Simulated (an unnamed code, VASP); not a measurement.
# Si54C53 (V_C1) in two plane-wave programs

One calculation is typed for both programs; each brings its own data sets. How far apart do they land? The cell is taken from a series of runs on this material, whose earlier steps may have relaxed, scaled, displaced or heated it; both programs get it as it stands.

Program: the unnamed code. Level of theory: plane waves, with VASP 6.6.1 beside it; r2SCAN. Results are calculated unless marked as measured.

**1. Starting point**

The cell holds 107 atoms: 54 Si and 53 C. Cell: a = 9.236 Å, b = 9.236 Å, c = 15.108 Å, α = 90.0°, β = 90.0°, γ = 120.0°. It derives from SiC (SiC (P6_3mc)). Nearest the centre at fractional (0.556, 0.444, 0.542): Si47 at 1.22 Å, Si53 at 1.84 Å, Si29 at 1.85 Å, Si27 at 1.85 Å, C81 at 2.99 Å, C97 at 3.00 Å, C100 at 3.03 Å, C77 at 3.03 Å.

**2. VASP: single point, r2SCAN**

A single point takes one fixed geometry, so differences don't come from the geometry; what else differs is listed under the comparison.

Lines of VASP's logs that name or quote its potential files are left out.

The input, INCAR:

```
SYSTEM = Si54C53
PREC = Accurate
ENCUT = 580
EDIFF = 1E-06
NELM = 120
ISMEAR = -1
SIGMA = 0.01
LREAL = Auto
ALGO = Normal
METAGGA = R2SCAN
LASPH = .TRUE.
NBANDS = 288
LORBIT = 11
LWAVE = .FALSE.
LCHARG = .FALSE.
ISIF = 2
ISYM = 0
GGA_COMPAT = .FALSE.
EFERMI = MIDGAP
LMIXTAU = .TRUE.
KPAR = 4
```

The input, POSCAR:

```
Si54C53
1.0
    9.2359949282      0.0000000000      0.0000000000
   -4.6179974641      7.9986062370      0.0000000000
    0.0000000000      0.0000000000     15.1078644027
Si C
54 53
Direct
    0.1124898994      0.2199408296      0.8321631222
    0.2193084090      0.1116347131      0.3326539221
    0.2235886069      0.1084642665      0.6658060375
[... 1 atom line left out ...]
    0.9983818268      0.0008197576      0.5003351642
[... 2 atom lines left out ...]
    0.2173736708      0.4441425659      0.3331661656
    0.2265801770      0.4414793900      0.6643500900
[... 1 atom line left out ...]
    0.9947534695      0.3355671825      0.5008141121
[... 5 atom lines left out ...]
    0.9994231626      0.6665510926      0.5014062572
[... 1 atom line left out ...]
    0.4447676986      0.2178276573      0.8337001293
    0.5542888852      0.1185836656      0.3365815728
    0.5545406825      0.1073816145      0.6656866623
[... 1 atom line left out ...]
    0.3326999714      0.9998706407      0.5014294082
[... 1 atom line left out ...]
    0.4474971254      0.5514454338      0.8305225671
    0.5521829605      0.4471783071      0.3323776056
    0.5658932708      0.4329822027      0.6635474929
[... 1 atom line left out ...]
    0.3415815322      0.3256929375      0.4961971374
[... 2 atom lines left out ...]
    0.5550360580      0.7818624981      0.3331417038
    0.5575563005      0.7724243306      0.6643451454
[... 1 atom line left out ...]
    0.3350649123      0.6641313957      0.4998016608
[... 5 atom lines left out ...]
    0.6636860977      0.0045561319      0.5008342755
[... 1 atom line left out ...]
    0.7811020973      0.5542461498      0.8336868564
    0.8807423555      0.4449874179      0.3365883534
    0.8915613339      0.4445031110      0.6656574650
[... 1 atom line left out ...]
    0.6273140597      0.3717943375      0.5149037220
[... 2 atom lines left out ...]
    0.8876868656      0.7800329065      0.3326291445
    0.8904978837      0.7753959017      0.6657821359
[... 1 atom line left out ...]
    0.6735749271      0.6577870769      0.4960801817
[... 3 atom lines left out ...]
    0.1122613246      0.2194480191      0.7078464536
[... 1 atom line left out ...]
    0.2162736654      0.1052122493      0.5415967417
[... 5 atom lines left out ...]
    0.2253844431      0.4413953941      0.5401154325
[... 2 atom lines left out ...]
    0.9981931785      0.6691125826      0.3751003383
[... 5 atom lines left out ...]
    0.3301913501      0.0011051442      0.3751303658
    0.4428314757      0.2137691534      0.7119325512
[... 1 atom line left out ...]
    0.5513216671      0.1145566781      0.5432026705
[... 2 atom lines left out ...]
    0.3263261843      0.3324948658      0.3702396362
    0.4497079580      0.5492094750      0.7050517501
    0.5533883884      0.4458468635      0.2065744832
[... 2 atom lines left out ...]
    0.3317693517      0.6674408856      0.3740537337
[... 2 atom lines left out ...]
    0.5577901602      0.7738744960      0.5401402817
[... 3 atom lines left out ...]
    0.7785226578      0.2205276083      0.7082886004
[... 4 atom lines left out ...]
    0.6596740467      0.3396434706      0.3768685401
    0.7850446372      0.5561711345      0.7118830824
[... 1 atom line left out ...]
    0.8848391456      0.4480063639      0.5431880806
[... 2 atom lines left out ...]
    0.6669356597      0.6731394325      0.3701786038
    0.7795911850      0.8867706531      0.7078328371
[... 1 atom line left out ...]
    0.8940046166      0.7829371064      0.5415545445
    0.7781141369      0.8881816197      0.0416284899
```

The input, KPOINTS:

```
Points of the shifted mesh
8
Reciprocal
 0.2500000000  0.2500000000  0.2500000000 1
 0.2500000000  0.2500000000  0.7500000000 1
 0.2500000000  0.7500000000  0.2500000000 1
 0.2500000000  0.7500000000  0.7500000000 1
 0.7500000000  0.2500000000  0.2500000000 1
 0.7500000000  0.2500000000  0.7500000000 1
 0.7500000000  0.7500000000  0.2500000000 1
 0.7500000000  0.7500000000  0.7500000000 1
```

PAW data sets: Si and C (PBE family, release 64).

On the command line:

```bash
> mpirun -np 8 vasp_std
```

Numbers of over 12 decimals in the logs are rounded to 6 here.

What it wrote:

```text
[banner, memory and clock lines left out]
running    8 mpi-ranks, on    1 nodes
[...]
|                                                                             |
|           W    W    AA    RRRRR   N    N  II  N    N   GGGG   !!!           |
|           W    W   A  A   R    R  NN   N  II  NN   N  G    G  !!!           |
|           W    W  A    A  R    R  N N  N  II  N N  N  G       !!!           |
|           W WW W  AAAAAA  RRRRR   N  N N  II  N  N N  G  GGG   !            |
|           WW  WW  A    A  R   R   N   NN  II  N   NN  G    G                |
|           W    W  A    A  R    R  N    N  II  N    N   GGGG   !!!           |
|                                                                             |
|     For optimal performance we recommend to set                             |
|       NCORE = 2 up to number-of-cores-per-socket                            |
|     NCORE specifies how many cores store one orbital (NPAR=cpu/NCORE).      |
|     This setting can greatly improve the performance of VASP for DFT.       |
[...]
|               ----> ADVICE to this user running VASP <----                  |
|                                                                             |
|     You enforced a specific xc type in the INCAR file but a different       |
|     [... a line on the potential file left out ...]
|     I HOPE YOU KNOW WHAT YOU ARE DOING!                                     |
|                                                                             |

 LDA part: xc-table for (None), standard interpolation
 POSCAR, INCAR and KPOINTS ok, starting setup
[...]
entering main loop
       N       E                     dE             d eps       ncg     rms          rms(c)
DAV:   1     0.120881417141E+04    0.12088E+04   -0.21544E+05  4608   0.152E+03
DAV:   2    -0.101794460722E+04   -0.22268E+04   -0.20965E+04  5592   0.256E+02
DAV:   3    -0.118261945779E+04   -0.16467E+03   -0.16267E+03  5592   0.642E+01
DAV:   4    -0.118653199242E+04   -0.39125E+01   -0.38941E+01  5584   0.107E+01
[...]
DAV:  25    -0.102727132956E+04   -0.28328E-05   -0.17162E-05  5072   0.927E-03    0.195E-02
DAV:  26    -0.102727133176E+04   -0.22010E-05   -0.85337E-06  5096   0.535E-03    0.487E-03
DAV:  27    -0.102727133086E+04    0.89488E-06   -0.33275E-07  2688   0.122E-03
   1 F= -.10272713E+04 E0= -.10272711E+04  d E =-.449230E-03
```

From OUTCAR (step 2):

```text
  FREE ENERGIE OF THE ION-ELECTRON SYSTEM (eV)
  ---------------------------------------------------
  free  energy   TOTEN  =     -1027.2713308642 eV

  energy  without entropy=    -1027.2708816339  energy(sigma->0) =    -1027.27110625
```

The PAW data sets were made with PBE, which is usual practice but a small mismatch for other functionals.

**3. The unnamed code: single point, r2SCAN**

The unnamed code runs on its PAW soft_1 files.

The same cell, functional, mesh and smearing now go to the unnamed code.

The input, input.yaml:

```yaml
crystal:
  checkpoint: "../qm2.relax.run"
  host: checkpoint
basis:
  ecutwfc: 500
  xc_grid: 2
hamiltonian:
  xc: r2scan
  pseudopotentials: { kind: paw, paw: { folder: soft_1 } }
kpoints:
  mp_grid: { grid: [2, 2, 2], shift: [0.5, 0.5, 0.5] }
scf:
  occupations: { method: fermi_dirac, width: 0.01 }
  max_iter: 60
output:
  forces: true
  eigenvalues: true
  charged_corrections: { defect_position: [0.555556, 0.444444, 0.541528] }
checkpoint:
  read: "../qm2.relax.run"
  write: "../qm2.point_neutral.run"
  compress: false
  write_wavefunctions: false
  write_every: 100000
```

On the command line:

```bash
> dft run input.yaml --threads 4 --pin off --max-ram 15073MiB --backend cpu --events-out ev --progress --plain --runs-dir out
```

What it wrote:

```text
checkpoint.read: the saved state was converged at a total charge of -2 e, and this run's is 0 e: a saved density that it takes is scaled to its electron count
crystal.checkpoint: the structure is that of <dir>, a `relax` run, at its step 10: its result, under r2scan at a charge of -2 e; 107 atoms read, 0 with a starting moment; this deck's charge is 0 e; crystal.structure_sha256 for this input is
Engine: dft, aarch64-unknown-linux-gnu
Pseudopotentials: kind: paw
Pseudopotential: Si, paw, valence charge 4, recommended cutoff 500 eV (meta_gga), soft_1/Si.paw
Pseudopotential: C, paw, valence charge 4, recommended cutoff 500 eV (meta_gga), soft_1/C.paw
Functional definition: r2SCAN
  parameter k0 = 0.174
  parameter k1 = 0.065
  parameter a1 = 4.9479
  exchange = r2scan_x(k0 = k0, k1 = k1, a1 = a1)
  correlation = r2scan_c
Crystal: 107 atoms, lattice volume = 1116.095 Å³
Basis set: ecut = 500 eV, 28399 PW (Γ), exchange–correlation on 144×144×240 points (8 copies of the dense FFT grid, shifted against one another)
Bands: 321, of which v1, the nominal top of the filled ones, is band 214 counted from 1 (213 counted from 0)
Symmetry: 1 space group operations
Space group: P1 (ITA 1), of the structure as read, at distance tolerance 1.0e-4 Å
k-points: 4 of 8 (time reversal used)
Non-local potential: Si, projectors of the file, l = 0: 2, l = 1: 2, l = 2: 1
Non-local potential: C, projectors of the file, l = 0: 2, l = 1: 2, l = 2: 1
PAW form: soft (Blöchl's): semilocal exchange-correlation on the pseudo side does not see the compensation charge
PAW frozen core: Si, regenerated for the run's functional (the file was generated under x = pbe(κ = 0.804, μ = 0.219515), c = pbe(β = 0.066725))
PAW frozen core: C, regenerated for the run's functional (the file was generated under x = pbe(κ = 0.804, μ = 0.219515), c = pbe(β = 0.066725))
PAW one-centre angular grid: Si, 302 points (default); XC on 160 Gauss nodes
PAW one-centre angular grid: C, 302 points (default); XC on 219 of its mesh's 2255 points in the sphere
Initial density: read from a saved state, or passed on in memory by an earlier SCF of this step, an earlier step, the calling program or the single point that the run made first
Initial wavefunctions: pseudopotential atomic-orbital guess
Functional: x = r2scan, c = r2scan; τ floored in thin density (d = 2e-4 eV/Å³)
iter 1 solved again at ethr=1.25e-3 eV; its pass at ethr=3.10e-3 eV (dr2=5.34e0 eV) is discarded
SCF iter   1: F=—  HF=-47874.765950 eV  |F-HF|=—  |Δ(HF+E_count)|=         —  Δρ=8.78e-3  dr2=5.34e0  dr2_τ=2.21e-2  ethr=1.25e-3  ⟨swp⟩=4.0  Hψ=8142  notcnv=0
preconditioner: auto → Resta (q_TF=auto, 2.325 Å⁻¹)  ε∞=4.3  [insulator: Δε(μ)=0.106 eV  Ē_g=12.650 eV  σ=0.010 eV  W_gap=0.99  n_scr=244 (ndim 8)  ℏωp=23.0 eV  f_vac=0.000  D(μ)=0.85/eV (n_scr^D=0)  ε∞_Penn≈4.3]
SCF iter   2: F=—  HF=-47873.756138 eV  |F-HF|=—  |Δ(HF+E_count)|=    1.01e0  Δρ=4.14e-3  dr2=4.83e-1  dr2_τ=1.02e-2  ethr=1.25e-3  ⟨swp⟩=5.5  Hψ=3057  notcnv=0  defer=22
SCF iter   3: F=—  HF=-47873.665786 eV  |F-HF|=—  |Δ(HF+E_count)|=   9.04e-2  Δρ=1.82e-3  dr2=3.69e-2  dr2_τ=7.16e-4  ethr=1.13e-4  ⟨swp⟩=3.0  Hψ=2163  notcnv=0  defer=405
SCF iter   4: F=—  HF=-47873.663802 eV  |F-HF|=—  |Δ(HF+E_count)|=   1.98e-3  Δρ=4.59e-4  dr2=3.04e-3  dr2_τ=3.33e-4  ethr=8.63e-6  ⟨swp⟩=3.0  Hψ=1603  notcnv=0  defer=114
automatic band count: iteration 4 solves 248 bands in place of 321: the levels show a gap, and the empty bands left out lie too high to hold charge; the band table lists the bands solved (type scf.n_extra_bands for more)
SCF iter   5: F=—  HF=-47873.663673 eV  |F-HF|=—  |Δ(HF+E_count)|=   1.28e-4  Δρ=1.38e-4  dr2=2.56e-4  dr2_τ=1.52e-5  ethr=7.11e-7  ⟨swp⟩=2.0  Hψ=1700  notcnv=0  defer=114
SCF iter   6: F=—  HF=-47873.663749 eV  |F-HF|=—  |Δ(HF+E_count)|=   7.52e-5  Δρ=8.22e-5  dr2=1.36e-4  dr2_τ=7.84e-6  ethr=5.98e-8  ⟨swp⟩=2.5  Hψ=1658  notcnv=0  defer=114
SCF iter   7: F=—  HF=-47873.663735 eV  |F-HF|=—  |Δ(HF+E_count)|=   1.36e-5  Δρ=1.82e-5  dr2=4.28e-6  dr2_τ=2.09e-7  ethr=3.18e-8  ⟨swp⟩=2.0  Hψ=1522  notcnv=0  defer=114
SCF iter   8: F=—  HF=-47873.663291 eV  |F-HF|=—  |Δ(HF+E_count)|=   4.44e-4  Δρ=4.39e-6  dr2=2.18e-7  dr2_τ=1.96e-8  ethr=9.99e-10  ⟨swp⟩=2.0  Hψ=1692  notcnv=0  defer=114
SCF iter   9: F=-47873.663291 eV  HF=-47873.663292 eV  |F-HF|=1.14e-8  |Δ(HF+E_count)|=   5.63e-8  Δρ=1.22e-6  dr2=2.53e-8  dr2_τ=2.25e-9  ethr=2.34e-11  ⟨swp⟩=12.5  Hψ=4517  notcnv=0
SCF 1 converged in 9 iterations: F = -47873.663291 eV  dr2 = 2.53e-8
  greatest PAW one-centre occupation: 0.667 electrons in one spin orbital (limit 2), on the C atom at site 10 (counted from 0), in its partial waves of l = 0
SCF converged after 9 iterations
Free energy (F): -47873.663291 eV
Harris-Foulkes:  -47873.663292 eV  (|F-HF|=1.14e-8)
Internal energy: -47873.662846 eV  (E = F + TS)
E sigma→0 (E₀):  -47873.663069 eV
[...]
k-point 1: bands = [... 210 lower, 8.8551, 8.9314, 9.0543, 9.7114, 10.0143, 11.6720, 12.1995, 12.2406, ... 30 higher]
  k-point 2: bands = [... 210 lower, 9.0077, 9.0362, 9.2922, 9.8795, 10.3034, 11.6490, 12.0330, 12.1797, ... 30 higher]
  k-point 3: bands = [... 210 lower, 9.0333, 9.0409, 9.2844, 9.9072, 10.3080, 11.6112, 12.0419, 12.1486, ... 30 higher]
```

Wall time 2.3 min (4 threads of Arm Neoverse V2, shared host); peak memory 7.7 GiB.

Reading the cycles: dr2 is the Hartree energy of the density residual (eV), the measure of convergence; HF is the Harris–Foulkes estimate of the energy, which meets the free energy F at convergence.

**4. Differences**

Known differences besides the potentials themselves: VASP keeps PBE cores, the unnamed code makes them for the functional; the cutoff is 500 eV in the unnamed code and 580 eV in VASP (PREC = Accurate, projectors in real space). Total energies have different zeros and are not compared.

Compared:

```
              quantity  unnamed  VASP  difference
gap on the k mesh (eV)   0.107  0.106       0.000
```

Forces on 9 of the 107 atoms, those with the largest forces and the largest differences (eV/Å; atoms numbered as in POSCAR):

```
atom         unnamed x, y, z            VASP x, y, z
 Si5   -0.733, 0.428, -0.777   -0.729, 0.427, -0.770
Si27    -0.496, 0.278, 1.970    -0.492, 0.274, 1.972
Si29  -2.150, -0.351, -0.477  -2.149, -0.360, -0.481
Si47   2.458, -1.407, -0.875   2.440, -1.396, -0.869
Si53   -0.766, 2.022, -0.465   -0.759, 2.028, -0.467
 C75    0.061, 0.269, -1.296    0.061, 0.261, -1.291
 C77    -0.528, 0.127, 0.119    -0.528, 0.116, 0.125
 C98  -0.181, -0.191, -1.289  -0.174, -0.186, -1.284
C100    -0.385, 0.380, 0.120    -0.374, 0.386, 0.126
```

The forces differ by 3.5 meV/Å r.m.s., which is 0.9 % of the r.m.s. force of 0.394 eV/Å (both taken over all components). A gap on the mesh is an upper bound, since the band edges may lie between its points.

**5. Summary of results**

```
r.m.s. force difference (single point, r2SCAN) : 0.88 % of the r.m.s. force
```

What this shows: The r.m.s. force difference is 0.88 % of the r.m.s. force (single point, r2SCAN), within the 3 % picked in this series as the mark of a large difference. Such differences can come from data sets, numerical settings and the points named under the comparisons, not from the functional's error against experiment.

[Lines on the potential files, build, host, timing and source positions are cut from VASP's logs without a mark.]

[Logs are printed without paths, hosts, clocks, repeated set-up lines and the standing remarks that a program may print on its own settings, such as how far it seeks lower states.]

[Hosts, paths, dates, database ids (printed as entryN), source tags and the programs' standing remarks are cut or masked in the printed files.]

[VASP runs that did not converge can be left out without a line of their own.]
